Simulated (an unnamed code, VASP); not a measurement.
# One calculation of PtS2, two programs

```xyz
3
Lattice="3.5432 0.0000 0.0000 -1.7716 3.0685 0.0000 0.0000 0.0000 5.0388" Properties=species:S:1:pos:R:3 pbc="T T T"
Pt    0.0000    0.0000    0.0000
S     1.7716    1.0228    3.8950
S     0.0000    2.0457    1.1438
```

Alike in both runs: task relaxation of cell and atoms; functional RPBE; dispersion D3(BJ); k mesh 9 × 9 × 5; occupations fermi-dirac, width 0.05 eV; no spin polarisation.

|  | VASP | unnamed code |
| --- | --- | --- |
| version | VASP 6.6.1 | unnamed code |
| potentials or method | VASP PAW PBE potentials, release 64 (Pt, S) | unnamed-code PAW |
| plane-wave cutoff (eV) | 600 | 420 |
| valence electrons in the cell | 22 | 30 |

VASP gave:

* gap on the k mesh at the Fermi level, each at its own relaxed structure (eV): none
* relaxed volume (Å³/atom): 14.10
* relaxed cell length with the largest relative difference (Å): 3.477
* energy change over the relaxation (meV/atom): -225

Q: Estimate the unnamed code's values.

A: gap on the k mesh at the Fermi level, each at its own relaxed structure (eV): none; relaxed volume (Å³/atom): 14.15; relaxed cell length with the largest relative difference (Å): 3.481; energy change over the relaxation (meV/atom): -224.

A gap of «none» marks a metal or a gap that the smearing closes. The two sets of potentials don't hold the same shells in valence.

Caveats: the volume moved by over 15 %; the volume moved by -23 % from the deposited cell, more than functionals usually miss; pairwise dispersion overbinds metals, which lowers pressure and volume; the PAW data sets were made with another functional, which shifts forces and pressure a little (VASP); the plane-wave basis is chosen anew once the cell has moved, so the energies of steps on either side of that aren't comparable (unnamed code); the PAW data sets come from PBE, with cores solved anew for the run's functional, which leaves a small shift of forces and pressure (unnamed code). The runs have no spin-orbit coupling, so splittings on Pt are missing.

Time and hardware:

|  | VASP | unnamed code |
| --- | --- | --- |
| wall time | not given | 32 s |
| run on | 1 core | 1 thread |
| processor | Intel Xeon Platinum 8259CL (Skylake/Cascade Lake) | Intel Xeon at 2.3 GHz |
| launch command | `mpirun -np 1 vasp_std > vasp.out` | `dft run input.yaml --threads 1 --pin off --max-ram 3584MiB --backend cpu --events-out ev --progress --plain --runs-dir out` |

Each time is that of a single run on a host shared with other jobs, which can slow it. The unnamed code's time covers its whole relaxation, of 10 steps. The unnamed code was a development build.
